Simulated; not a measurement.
TaAlO4: do energies and stresses tell the same story?

These are results of DFT r2SCAN, scalar-relativistic, plane waves, PAW, not measurements.

Settings: cutoff 500 eV, Γ-centred mesh 6×6×10 on the computed 6-atom cell, Gaussian smearing of 0.02 eV; no spin polarisation.

Relaxed cell: Cmmm, a = 6.379 Å, b = 6.497 Å, c = 2.987 Å, α = 90.00°, β = 90.00°, γ = 90.00°, 6 atoms in the primitive cell. Whether it is the stable form of this composition wasn't checked.

Energies at zero smearing and pressures from the stress tensor, at volumes with shape and atoms relaxed:
| V (Å³/atom) | E − E(first) (meV/atom) | P (GPa) |
| --- | --- | --- |
| 9.697 | 0.00 | 16.79 |
| 10.007 | -23.35 | 7.65 |
| 10.316 | -30.52 | 0.02 |
| 10.626 | -24.29 | -6.24 |
| 10.935 | -7.25 | -11.15 |

Task: Check P = −dE/dV between neighbouring volumes, and get the bulk modulus from the pressures alone.

Result: With 1 eV/Å³ = 160.2 GPa:
| middle V (Å³/atom) | −ΔE/ΔV (GPa) | mean P (GPa) |
| --- | --- | --- |
| 9.852 | 12.086 | 12.219 |
| 10.162 | 3.712 | 3.833 |
| 10.471 | -3.225 | -3.108 |
| 10.781 | -8.819 | -8.692 |

The two differ by 0.13 GPa at most. The mean of two end pressures misses the average over a step by about ΔV² P″/12, up to 0.14 GPa here; with that taken off 0.01 GPa remains. Around V = 10.316 Å³/atom, the two neighbours give B = −V ΔP/ΔV = 10.316 × 13.88 / 0.619 = 231.4 GPa, against B0 = 228.8 GPa from the Birch–Murnaghan fit of the energies.

Spin–orbit coupling is left out, which can shift energies with elements as heavy as these.

Wall-clock times with 6 atoms in the input, where recorded: r2SCAN fixed-volume relaxation (4 runs), 97 s to 1.8 min each; r2SCAN cell relaxation, 1.8 min; r2SCAN single point, 1.9 min. They ran on one thread (processor not recorded). The times give a sense of scale, and aren't a controlled comparison. The program was a development build.
